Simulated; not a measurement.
Crystal: BaMn2As2.

```
Ba As Mn
1.0
    -2.13184    2.13184    6.69049
     2.13184   -2.13184    6.69049
     2.13184    2.13184   -6.69049
Ba As Mn
1 2 2
Cartesian
  0.0000 0.0000 0.0000
  0.0000 0.0000 4.8429
  0.0000 0.0000 8.5381
  2.1318 0.0000 3.3452
  0.0000 2.1318 3.3452
```

The cell is a database's computed one.

| Property | Result |
| --- | --- |
| Program | unnamed code |
| Task | relaxation of cell and atoms |
| Functional | BLYP |
| Dispersion | D3(BJ) |
| Potentials or basis | built-in PAW |
| Cutoff | 420 eV (not typed: the program's choice for these potentials) |
| k mesh | 9 × 9 × 9 |
| Occupations | fermi-dirac, width 0.05 eV |
| Spin | collinear spin, ferromagnetic start |
| Starting moments | [0.0, 0.0, 0.0, 4.0, 4.0] μB |

At the start: volume 24.33 Å³/atom.

How do energy, volume and symmetry change on relaxing?

It ends after 9 steps and the volume is 19.81 Å³/atom (-18.6 %); space group I4/mmm (No. 139, to 0.05 Å); moment 3.56 μB per cell.

The path:
| step | energy change (eV) | largest force (eV/Å) | volume (Å³) |
| --- | --- | --- | --- |
| 1 | 0.0000 | 0.7005 | 121.63 |
| 2 | -0.4021 | 0.6922 | 109.58 |
| 3 | -0.7156 | 1.0414 | 97.63 |
| 4 | -0.7976 | 0.2826 | 98.94 |
| 5 | -0.8298 | 0.1228 | 99.06 |
| 6 | -0.8395 | 0.0005 | 99.09 |
| 7 | -0.8397 | 0.0123 | 98.88 |
| 8 | -0.8398 | 0.0001 | 99.05 |
| 9 | -0.8375 | 0.0000 | 99.05 |

Final structure:
```xyz
5
Lattice="-1.9279 1.9279 6.6621 1.9279 -1.9279 6.6621 1.9279 1.9279 -6.6621" Properties=species:S:1:pos:R:3 pbc="T T T"
Ba    0.0000    0.0000    0.0000
As    0.0000    0.0000    4.7534
As    0.0000    0.0000    8.5708
Mn    1.9279    0.0000    3.3310
Mn    0.0000    1.9279    3.3310
```

Caveat: the volume moved by over 15 %; the plane-wave basis is chosen anew once the cell has moved, so the energies of steps on either side of that aren't comparable; only a ferromagnetic start was run, and an antiferromagnetic order may lie lower in energy; pairwise dispersion overbinds metals, which lowers pressure and volume; the PAW data sets come from PBE, with cores solved anew for the run's functional, which leaves a small shift of forces and pressure.

Cost: the BLYP+D3(BJ) cell relaxation behind this (5 atoms in its input) took 4 min on 2 threads of Arm Neoverse V2, with a peak memory of 0.94 GiB. The command was `dft run input.yaml --threads 2 --pin off --max-ram 5120MiB --backend cpu --events-out ev --progress --plain --runs-dir out`. The host was shared, and the program was a development build.
